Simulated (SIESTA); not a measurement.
Runs of SIESTA 5.4.2 on SrNbO3. The structure is cubic, space group Pm-3m (No. 221). The conventional cell has a = 4.070 Å, b = 4.070 Å, c = 4.070 Å, α = 90.00°, β = 90.00°, γ = 90.00°. Nb (site symmetry m-3m) has 6 O at 2.03 Å as nearest neighbours. Around Sr (site symmetry m-3m) lie 12 O at 2.88 Å. Around O (site symmetry 4/mmm) lie 2 Nb at 2.03 Å. The cell comes from a database or a generator and needn't be the stable form of this composition.

```tsv
task	level	potentials or basis	cell	k mesh	force tolerance	gap on the mesh (eV)	pressure (GPa)	V0 of scaled cells (Å³/atom)	B0 (GPa)
single point	PBEsol	PseudoDojo 0.4 standard (PBEsol files), DZP (energy shift 0.003 Ry; two zetas on semicore shells; d shell added on Sr)	as given	7 × 7 × 7	-	none	-3.2	-	-
band structure	LDA	PseudoDojo 0.4 standard (LDA files), DZP (energy shift 0.003 Ry; two zetas on semicore shells; d shell added on Sr)	as given	7 × 7 × 7	-	none	-7.6	-	-
equation of state	LDA	PseudoDojo 0.4 standard (LDA files), DZP (energy shift 0.003 Ry; two zetas on semicore shells; d shell added on Sr)	as given	5 × 5 × 5	-	-	-	12.95	(b)
equation of state	PBEsol	PseudoDojo 0.4 standard (PBEsol files), DZP (energy shift 0.003 Ry; two zetas on semicore shells; d shell added on Sr)	as given	7 × 7 × 7	-	-	-	(a)	185
relaxation of cell and atoms	PBEsol	PseudoDojo 0.4 standard (PBEsol files), DZP (energy shift 0.003 Ry; two zetas on semicore shells; d shell added on Sr)	relaxed	5 × 5 × 5	0.04 eV/Å	none	0.0	-	-
```

Alike in all rows: no spin polarisation; smearing fermi-dirac 0.05 eV; grid cutoff 800 Ry; energy shift 0.003 Ry.

Question: Fill in the values left out.

Answer: (a) 13.24; (b) 198.

Caveats: the basis of atomic orbitals isn't converged, which shifts pressures, moduli and gaps; an odd number of electrons without spin polarisation forces a metal (some runs); a magnetic or distorted state may lie lower (some runs).

A k mesh can miss the band edges, and the runs leave out spin-orbit coupling on Nb, Sr.

A gap of «none» marks a metal or a gap under the smearing width.

Not every run made on this cell is shown here.

Wall time of the runs with 5 atoms in the input: PBEsol single point, 2.1 min; PBEsol cell relaxation, 3.8 min; LDA band structure, 4.6 min; PBEsol equation of state, 14 min; LDA equation of state, 32 min. They ran on one thread of various Arm Neoverse and Intel Xeon processors. This isn't a like-for-like benchmark. The hosts were shared, so the times are rough.
